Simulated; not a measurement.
## CsPbBr3: the effect of functional

The system is CsPbBr3.

```
CELL_PARAMETERS angstrom
5.87000 0.00000 0.00000
0.00000 5.87000 0.00000
0.00000 0.00000 5.87000
ATOMIC_POSITIONS crystal
Pb 0.50000 0.50000 0.50000
Cs 0.00000 0.00000 0.00000
Br 0.50000 0.50000 0.00000
Br 0.50000 0.00000 0.50000
Br 0.00000 0.50000 0.50000
```

Measurements of this composition are mostly on another form, of space group No. 62.

Alike in all runs:

```yaml
Program: an electronic-structure code
Task: band structure
Potentials_or_basis: all-electron LAPW, scalar-relativistic
Cutoff: 188 eV (chosen from the basis error)
Basis_error_allowed: 0.002 eV/atom
k_mesh: 5 × 5 × 5
Occupations: fermi-dirac, width 0.05 eV
Spin: no spin polarisation
```

| functional | pressure (GPa) |
| --- | --- |
| PBEsol | 0.0 |
| LDA | -1.2 |
| r2SCAN | ? |

Problem. What does the run with functional r2SCAN give?

Solution. Pressure 0.7 GPa.

Runs at the PBE level aren't shown here.

Wall-clock times with 5 atoms in the input: LDA band structure, 15 s; PBEsol band structure, 15 s; r2SCAN band structure, 17 s. They ran on 4 threads of Arm Neoverse V2. The times give a sense of scale, and aren't a controlled comparison. The hosts were shared, and the program was a development build.
